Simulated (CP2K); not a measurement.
**FeO under changes of volume**

One of the cells (10.695 Å³/atom); the others are scaled copies at fixed shape and fractional positions:

```xyz
2
Lattice="3.0780 0.0000 0.0000 -0.2576 3.0672 0.0000 -1.4102 -1.5336 2.2657" Properties=species:S:1:pos:R:3 pbc="T T T"
Fe    0.0000    0.0000    0.0000
O     1.4102    1.5336    0.0000
```

The cell comes from a database or a generator and needn't be the stable form of this composition.

* Program: CP2K 2026.2
* Functional: PBE
* Potentials or basis: POTENTIAL_UZH Fe GTH-PBE-q16, O GTH-PBE-q6; TZVP-MOLOPT-PBE-GTH basis
* Density cutoff: 8163 eV
* k mesh: 12 × 12 × 12
* Occupations: fermi-dirac, width 0.05 eV
* Spin: collinear spin, ferromagnetic start
* Starting moments: [3.0, 0.0] μB

```tsv
volume (Å³/atom)	energy over the lowest point (meV/atom)	pressure (GPa)
10.053	0.01	2.0
10.267	0.00	-1.8
10.481	4.83	-5.2
10.695	13.97	-8.2
10.909	26.95	-10.9
11.123	43.28	-13.3
11.337	?	?
```

Task: What does the run at 11.337 Å³/atom give?

Result: Energy over the lowest point 62.35 meV/atom; pressure -15.3 GPa.

Worked out: A Birch-Murnaghan fit of order 3 (a polynomial in V^(-2/3)) to the other rows has its minimum at 10.16 Å³/atom with B0 = V·E''(V) = 183 GPa and B' = 4.7 at fixed shape and positions, which overstates the stiffness. It gives 62.62 meV/atom at 11.337 Å³/atom, against the run's 62.35, and -dE/dV = -15.5 GPa, against -15.3.

Energies are extrapolated to zero smearing.

Caveats: the basis of atomic orbitals isn't converged, which shifts pressures, moduli and gaps; a cell with one magnetic atom can't hold antiferromagnetic order, which such compounds often take.

Timing: 7 timed runs behind this (PBE single point; inputs of 2 atoms) took 3.2 to 6.2 min of wall time each (median 3.8 min), on one thread of Intel Xeon 6975P-C (Granite Rapids). Launch command: `OMP_NUM_THREADS=1 cp2k.psmp -i feo_eos.inp -o feo_eos.out`. The hosts were shared, so the times are rough.
